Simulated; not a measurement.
ZrS:

```
Zr S
1.0
     0.00000    2.62500    2.62500
     2.62500    0.00000    2.62500
     2.62500    2.62500    0.00000
Zr S
1 1
Cartesian
  0.0000 0.0000 0.0000
  2.6250 2.6250 2.6250
```

A run of the program on this cell left the log below. Logs are shortened: lines on timing, memory, paths and dates and some standing lists are left out, and cuts for length are marked.

```text
Warning: RAYON_NUM_THREADS=1 ignored (pool sized by the plan → 1); use --threads N
LAPW: plane waves up to 7.455 Å⁻¹, error target 1.0e-3 eV per atom; small_component_spin mean_spin; S in spheres of 1.184 Å, 14 of its electrons in bands, Dirac shells []; Zr in spheres of 1.441 Å, 28 of its electrons in bands, Dirac shells [] (how accurate: hamiltonian.pseudopotentials.lapw.basis_error, Limitations)
Engine: dft, aarch64-unknown-linux-gnu
Pseudopotentials: kind: all_electron
Pseudopotential: Zr, LAPW, valence charge 28, lapw/all_electron/scalar/gaussian/Zr, Koelling and Harmon's equation, gaussian nucleus
Pseudopotential: S, LAPW, valence charge 14, lapw/all_electron/scalar/gaussian/S, Koelling and Harmon's equation, gaussian nucleus
Functional definition: PBE
  parameter kappa = 0.804
  parameter beta = 0.06672455060314922
  exchange = pbe_x(kappa = kappa, mu = beta*pi^2/3)
  correlation = pbe_c(beta = beta)
Crystal: 2 atoms, lattice volume = 36.176 Å³
Basis set: ecut = 211.75731412048106 eV, 259 PW (Γ), exchange–correlation at level 2
Bands: 26, of which v1, the nominal top of the filled ones, is band 21 counted from 1 (20 counted from 0)
Symmetry: 48 space group operations
Space group: Fm-3m (ITA 225), of the structure as read, at distance tolerance 3.3e-5 Å
k-points: 35 of 729
Non-local potential: Zr, projectors of the file, none
Non-local potential: S, projectors of the file, none
Initial density: superposition of atomic densities (chi_scale 0.1, normalization cell, long waves kept (reshape's long-wave potential 0.00 eV rms))
Initial wavefunctions: plane waves of lowest kinetic energy (no species holds an atomic orbital)
Functional: x = pbe(κ = 0.804, μ = 0.2195149727645171), c = pbe(β = 0.06672455060314922)
iter 1 solved again at ethr=1.04e-3 eV; its pass at ethr=1.00e-1 eV (dr2=4.39e-1 eV) is discarded
SCF iter   1: F=—  HF=-108792.715061 eV  |F-HF|=—  |Δ(HF+E_count)|=         —  Δρ=2.60e-2  dr2=4.40e-1  ethr=1.04e-3  ⟨swp⟩=2.0  Hψ=5799  notcnv=0
preconditioner: auto → none  [insulator: Δε(μ)=0.118 eV  Ē_g=9.657 eV  σ=0.030 eV  W_gap=0.67  n_scr=14 (ndim 8)  ℏωp=19.5 eV  f_vac=0.000  D(μ)=2.31/eV (n_scr^D=26)  ε∞_Penn≈5.1]
iter 2 solved again at ethr=4.89e-5 eV; its pass at ethr=1.04e-3 eV (dr2=2.05e-2 eV) is discarded
SCF iter   2: F=—  HF=-108792.589763 eV  |F-HF|=—  |Δ(HF+E_count)|=   1.25e-1  Δρ=7.14e-3  dr2=2.06e-2  ethr=4.89e-5  ⟨swp⟩=2.0  Hψ=4848  notcnv=0
SCF iter   3: F=—  HF=-108792.564539 eV  |F-HF|=—  |Δ(HF+E_count)|=   2.52e-2  Δρ=3.75e-3  dr2=6.86e-3  ethr=4.89e-5  ⟨swp⟩=2.7  Hψ=2933  notcnv=0
SCF iter   4: F=—  HF=-108792.565169 eV  |F-HF|=—  |Δ(HF+E_count)|=         —  Δρ=3.88e-4  dr2=4.36e-5  ethr=1.63e-5  ⟨swp⟩=2.0  Hψ=2736  notcnv=0
the basis was enlarged: its passes take 240.8 KiB over the memory plan, 1 of 1 planned eigensolver slots
SCF iter   5: F=—  HF=-108792.565201 eV  |F-HF|=—  |Δ(HF+E_count)|=   3.17e-5  Δρ=4.05e-5  dr2=3.91e-7  ethr=1.04e-7  ⟨swp⟩=2.5  Hψ=2760  notcnv=0
SCF iter   6: F=-108792.565202 eV  HF=-108792.565202 eV  |F-HF|=7.73e-9  |Δ(HF+E_count)|=   9.34e-7  Δρ=6.06e-6  dr2=8.99e-9  ethr=9.32e-10  ⟨swp⟩=3.0  Hψ=2845  notcnv=0
SCF 1 converged in 6 iterations: F = -108792.565202 eV  dr2 = 8.99e-9
SCF converged after 6 iterations
Free energy (F): -108792.565202 eV
Harris-Foulkes:  -108792.565202 eV  (|F-HF|=7.73e-9)
Internal energy: -108792.564179 eV  (E = F + TS)
E sigma→0 (E₀):  -108792.564690 eV
Entropy (-TS):   -0.001023 eV (-0.511 meV/atom)
Fermi energy:    16.182063 eV
--- Per-component energies (eV) ---
  E_band       = -4560.858939
  E_kinetic    = 112060.244605
  E_xc         = -3811.369565
  E_electrostatic = -217041.439219  (all electrons and nuclei)
  E_smearing   = -0.001023  (= −TS)
  E_closure    = 0.000000  (closes the sum)
  E_atoms      = -108778.393982  (free atoms, spherical and without spin; not in F)
  Σ components = -108792.565202   (vs F -108792.565202, Δ=0.00e0)
  Basis errors (estimates in eV, not in F): energy 3.5e-4 per atom: plane waves 3.0e-4 (1.7e-4 summed), levels above the bands 0.0e0, relativity 8.6e-8, radial functions 4.6e-5, core shells 2.9e-7; eigenvalues (radial functions only) 2.0e-6; not estimated: angular momenta, meshes, grids; target (lapw.basis_error) 1.0e-3; muffin-tin radii S 1.184 Å, Zr 1.441 Å
--- Forces (eV/Å), atoms counted from 1 ---
  atom   1  Zr    -0.00000000     0.00000000    -0.00000000
  atom   2  S      0.00000000    -0.00000000     0.00000000
  max |Σ_I F_I| component: 1.05e-30 eV/Å
--- Stress (GPa, compression-positive) ---
       -1.663918       0.000000       0.000000
        0.000000      -1.663918      -0.000000
        0.000000      -0.000000      -1.663918
  P = ⅓ Tr σ = -1.6639 GPa (-16.639 kbar)
--- Band table (eV; the first three rows and the last of 35) ---
  k-point 0: bands = ["-296.7009", "-296.7009", "-296.7009", "-191.2094", "-153.8614", "-153.8614", "-153.8494", "-153.8494", "-153.8494", "-135.9830", "-135.9830", "-135.9830", "-33.8002", "-11.7666", "-11.7666", "-11.7666", "0.3489", "12.6598", "12.6598", "12.6598", "14.8669", "14.8669", "14.8669", "15.5366", "15.5366", "18.0702"]
  k-point 1: bands = ["-296.7009", "-296.7009", "-296.7009", "-191.2094", "-153.8614", "-153.8614", "-153.8494", "-153.8494", "-153.8494", "-135.9830", "-135.9830", "-135.9830", "-33.7972", "-11.8084", "-11.7702", "-11.7702", "0.5022", "11.8194", "12.1199", "12.1199", "15.1252", "15.1252", "15.1627", "16.2977", "16.2977", "18.7533"]
  k-point 2: bands = ["-296.7009", "-296.7009", "-296.7009", "-191.2094", "-153.8614", "-153.8614", "-153.8494", "-153.8494", "-153.8494", "-135.9830", "-135.9830", "-135.9830", "-33.7896", "-11.9119", "-11.7792", "-11.7792", "0.9131", "10.3656", "11.2721", "11.2721", "15.6022", "15.7565", "15.7565", "17.8975", "17.8975", "20.0918"]
  k-point 34: bands = ["-296.7009", "-296.7009", "-296.7009", "-191.2094", "-153.8614", "-153.8614", "-153.8494", "-153.8494", "-153.8494", "-135.9830", "-135.9830", "-135.9830", "-33.7668", "-11.9789", "-11.9362", "-11.8751", "1.4998", "9.8138", "10.3872", "10.4087", "15.7865", "16.7199", "17.9996", "18.5261", "18.8421", "23.0331"]
```

Task: Write the input and the command behind it.

Result: Single point with PBE, no spin polarisation. The files as run (others can give the same):

input.yaml
```yaml
crystal:
  lattice:
    - [0.0, 2.625, 2.625]
    - [2.625, 0.0, 2.625]
    - [2.625, 2.625, 0.0]
  atoms:
    - { symbol: Zr, position: [0.0, 0.0, 0.0] }
    - { symbol: S, position: [0.5, 0.5, 0.5] }
kpoints:
  mp_grid: { grid: [9, 9, 9] }
scf:
  occupations: { method: gaussian, width: 0.03 }
hamiltonian:
  xc: pbe
  pseudopotentials: { kind: all_electron, lapw: { basis_error: 0.001 } }
output:
  forces: true
  stress: true
  eigenvalues: true
```

Potentials or basis: all-electron LAPW, scalar-relativistic.
Run with:
```console
$ dft run input.yaml --threads 1 --pin off --max-ram 3072MiB --backend cpu --events-out ev --progress --plain --runs-dir out
```

Run time: the PBE single point behind this (2 atoms in its input) took 6.1 s of wall time on one thread of Arm Neoverse V1, with a peak memory of 0.27 GiB. The host was shared with other jobs. The program was a development build.
